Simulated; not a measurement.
# AgO: the cell at several levels of theory

An exercise on one series of results from a longer session: the logs are not shown, and one member is left open.

Code: an electronic-structure code. PAW datasets, plane waves, zero pressure. Spin-unpolarised throughout; all numbers are computed.

**The structure to begin with**

It is monoclinic, P2_1/c (No. 14); conventional cell a = 5.797 Å, b = 3.524 Å, c = 5.534 Å, β = 107.3°, 13.49 Å³ an atom. Around Ag lie 2 O at 2.12 Å; around Ag lie 4 O at 2.03 Å; around O lie 3 Ag at 2.03–2.12 Å.

As a file:

```
Ag O
1.0
     5.79723    0.00000    0.00000
     0.00000    3.52428    0.00000
    -1.64570    0.00000    5.28362
Ag O
4 4
Cartesian
  -0.8229 1.7621 2.6418
  0.0000 0.0000 0.0000
  2.8986 1.7621 0.0000
  2.0758 0.0000 2.6418
  3.6409 0.5848 1.4807
  1.3335 2.3469 1.1611
  0.5106 2.9395 3.8029
  2.8180 1.1774 4.1225
```

The first run:

input.yaml reads:

```yaml
crystal:
  lattice:
    - [5.7972310567, 0.0, 0.0]
    - [0.0, 3.52427634, 0.0]
    - [-1.6457002674, 0.0, 5.2836195448]
  atoms:
    - { symbol: Ag, position: [0.0, 0.5, 0.5] }
    - { symbol: Ag, position: [0.0, 0.0, 0.0] }
    - { symbol: Ag, position: [0.5, 0.5, 0.0] }
    - { symbol: Ag, position: [0.5, 0.0, 0.5] }
    - { symbol: O, position: [0.7075929, 0.1659306, 0.28024285] }
    - { symbol: O, position: [0.2924071, 0.6659306, 0.21975715] }
    - { symbol: O, position: [0.2924071, 0.8340694, 0.71975715] }
    - { symbol: O, position: [0.7075929, 0.3340694, 0.78024285] }
kpoints:
  mp_grid: { grid: [4, 6, 4] }
hamiltonian:
  xc: pbe
scf:
  occupations: { method: fermi_dirac, width: 0.02 }
relax:
  f_tol: 0.005
  cell: {}
```

Run with:

```console
> dft run input.yaml --threads 2 --pin off --max-ram 29491MiB --backend cpu --events-out ev --progress --plain --runs-dir out
```

Among the steps run: Relaxation with PBE; r2SCAN: cell and atoms; PBEsol: cell and atoms; Relaxing with LDA.

One of the session's tables, all rows but one given; the rest of the session is left out.

It belongs to the step «The cells side by side». 

```
 level  a (Å)  b (Å)  c (Å)    β (°)  volume (Å³/atom)
   PBE  5.760  3.722  5.596  106.888            14.351
r2SCAN  5.786  3.535  5.531  106.926            13.529
PBEsol      ?      ?      ?        ?                 ?
   LDA  5.710  3.446  5.459  108.227            12.754
```

Q: Estimate the row for PBEsol from the others.

As computed: a (Å): 5.731; b (Å): 3.548; c (Å): 5.510; β (°): 107.821; volume (Å³/atom): 13.332. In the column «a (Å)» it lies between LDA (5.710) and PBE (5.760).

In words: The first relaxation changed the volume by +6.4 % from the start. The volume runs from LDA (least) to PBE (most), a spread of 12.5 %, or 4.0 % in length if all axes shared it alike.

Wall times with 8 atoms in the input: LDA relaxation, 49 s; PBEsol relaxation, 51 s; PBE relaxation, 57 s; r2SCAN relaxation, 67 s. They ran on 2 threads of AMD EPYC 7R13 (Zen 3). This isn't a like-for-like benchmark. The hosts were shared, and the program was a development build.
